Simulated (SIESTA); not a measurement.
**NbRh: equation of state with PBEsol**

The system is NbRh.

```
Rh Nb
1.0
     2.84200    0.00000    0.00000
     0.00000    2.84200    0.00000
     0.00000    0.00000    3.80900
Rh Nb
1 1
Direct
  0.50000 0.50000 0.50000
  0.00000 0.00000 0.00000
```

```yaml
Program: SIESTA 5.4.2
Task: equation of state
Functional: PBEsol
Potentials_or_basis: PseudoDojo 0.4 standard (PBEsol files)
Basis: DZP (energy shift 0.003 Ry; two zetas on semicore shells)
Grid_cutoff: 800 Ry
Energy_shift: 0.003 Ry
k_mesh: 9 × 9 × 7
Occupations: fermi-dirac, width 0.05 eV
Spin: no spin polarisation
```

```yaml
Equilibrium_volume: 15.50 Å³/atom
Bulk_modulus_at_fixed_shape_and_positions: 248 GPa
Pressure_derivative_of_the_bulk_modulus: "4.3 (rough: it moves with the points fitted)"
```

Energy against volume, from the lowest point:
| volume (Å³/atom) | energy (meV/atom) |
| --- | --- |
| 14.460 | 60.60 |
| 14.767 | 28.70 |
| 15.075 | 8.95 |
| 15.383 | 0.00 |
| 15.690 | 1.13 |
| 15.998 | 11.12 |
| 16.306 | 28.88 |

All runs of the series together: 12 min on 1 thread of Arm Neoverse V1, with other jobs on the host.

Caveat: the cell was scaled at fixed shape and fractional positions, which overstates the stiffness of a crystal with free parameters, most of all of layers and chains; the basis of atomic orbitals isn't converged, which shifts pressures, moduli and gaps.
